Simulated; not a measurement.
Exchange in MnSe by functional

```xyz
4
Lattice="0.0000 5.4400 5.4400 2.7200 0.0000 2.7200 2.7200 2.7200 0.0000" Properties=species:S:1:pos:R:3 pbc="T T T"
Mn    0.0000    0.0000    0.0000
Se    2.7200    2.7200    2.7200
Mn    0.0000    2.7200    2.7200
Se    2.7200    5.4400    5.4400
```

The same starts (parallel, antiparallel patterns that fit this cell, and no moments) were run with plane-wave PAW DFT (atoms fixed, collinear spin, no spin-orbit coupling; 4×8×8 Γ-centred mesh, fermi-dirac occupations of width 0.050 eV) at these levels: PBE, 420 eV; r2SCAN, 500 eV.

Which order does each level favour, and how strongly?

The runs give, at zero smearing:

| level | lowest state | mean moment on Mn (μB) | parallel less best compensated antiparallel (meV per Mn) | gain over no moments (meV per Mn) |
| --- | --- | --- | --- | --- |
| PBE | antiparallel, compensated | 4.20 | +115 | 2379 |
| r2SCAN | antiparallel, compensated | 4.38 | +96 | 3681 |

Site moments are taken in small spheres that don't touch (radius about 0.4 of the atom's shortest bond), so those of the magnetic atoms read low. Both levels favour antiparallel moments: the difference runs from +96 to +115 meV per Mn. The moment grows from 4.20 μB under PBE to 4.38 μB under r2SCAN.

The cell is that of a Crystallography Open Database entry, unchanged but doubled along one cell vector so that moments can oppose. Note on the entry: the entry's cell lengths or inner coordinates differ somewhat from later room-temperature determinations.

Caveats: only orders that fit this cell were tried, so the true order may need a larger cell or canted moments; atoms and cell are held at the entry's values; differences under about 5 meV per magnetic atom weren't tested against a denser mesh or another U, and are taken as unresolved; the state without moments isn't the paramagnet, so the last column is no ordering energy, and a U inflates it; the nearest magnetic atoms form triangles, which frustrates antiparallel coupling, so the true order may be non-collinear or need another cell.
